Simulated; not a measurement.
## Calculated ¹³⁵Ba NMR of the central transition for Ba₃Nb₂CdO₉

Cell: a computed structure from the Materials Project (it need not be an observed phase), taken as it stands.

Space group P-3m1 (No. 164); a = 5.9763, c = 7.3793 Å, γ = 120.00°.

```csv
site,Wyckoff,site symmetry,x,y,z
Ba1,1a,-3m.,0.0000,0.0000,0.0000
Ba2,2d,3m.,0.3333,0.6667,0.6684
Nb,2d,3m.,0.3333,0.6667,0.1699
Cd,1b,-3m.,0.0000,0.0000,0.5000
O7,6i,.m.,0.1761,0.8239,0.3140
O13,3e,.2/m.,0.5000,0.0000,0.0000
```

One atom of each set is listed.

Level of theory: DFT, PBE, plane waves and PAW, scalar-relativistic, 420 eV cutoff, Γ-centred 5×5×3 k-points, Fermi–Dirac smearing 0.02 eV.

¹³⁵Ba has I = 3/2 and Q = 153.0 mb (Pyykkö 2018); at 16.4 T its Larmor frequency is ν₀ = 69.8 MHz (from the bare nuclear moment; shielding lowers the observed one by a per cent or two). Only the quadrupole interaction is simulated: positions count from each site's isotropic chemical shift, and J coupling is left out, as are shift anisotropy and dipolar coupling, which fast spinning averages.

(1) Simulate the second-order pattern (fast magic-angle spinning, Gaussian broadening 0.3 kHz) of site Ba2 (12 O at 2.99–3.08 Å).

## Answers

(1) The calculation gives C_Q = 2.82 MHz and η = 0.00, so ν_Q = 1.41 MHz and the centre of gravity lies at -40.8 ppm (-2.85 kHz).

```tsv
offset (kHz)	height
-7.429	0
-7.255	1
-7.080	3
-6.906	5
-6.731	5
-6.557	5
-6.382	5
-6.208	5
-6.033	5
-5.859	5
-5.684	6
-5.510	6
-5.335	6
-5.161	6
-4.986	6
-4.812	7
-4.637	22
-4.463	64
-4.288	76
-4.114	57
-3.939	47
-3.765	42
-3.590	39
-3.416	37
-3.241	37
-3.067	36
-2.892	36
-2.718	36
-2.543	37
-2.369	38
-2.194	39
-2.020	41
-1.845	44
-1.671	49
-1.496	57
-1.322	75
-1.147	100
-0.973	69
-0.798	14
-0.624	1
```

An axis of threefold or higher order runs through Ba2, so V_zz lies along it and η is zero.

The largest force is 0.5 eV/Å, so the atoms aren't at the calculated equilibrium and relaxing them would move these values. Without spin–orbit coupling (the program notes it for Ba) the gradients can shift by some per cent, and by up to a factor of two, as the program warns.

Hardware: 1 thread of Intel Xeon 6975P-C (Granite Rapids) (x86_64; 16 cores open to the job, memory cap 2.5 GiB, no GPU), a shared host with a load of 1.1 a core. Wall time 18 s, CPU time 18 s, peak memory 0.76 GiB.
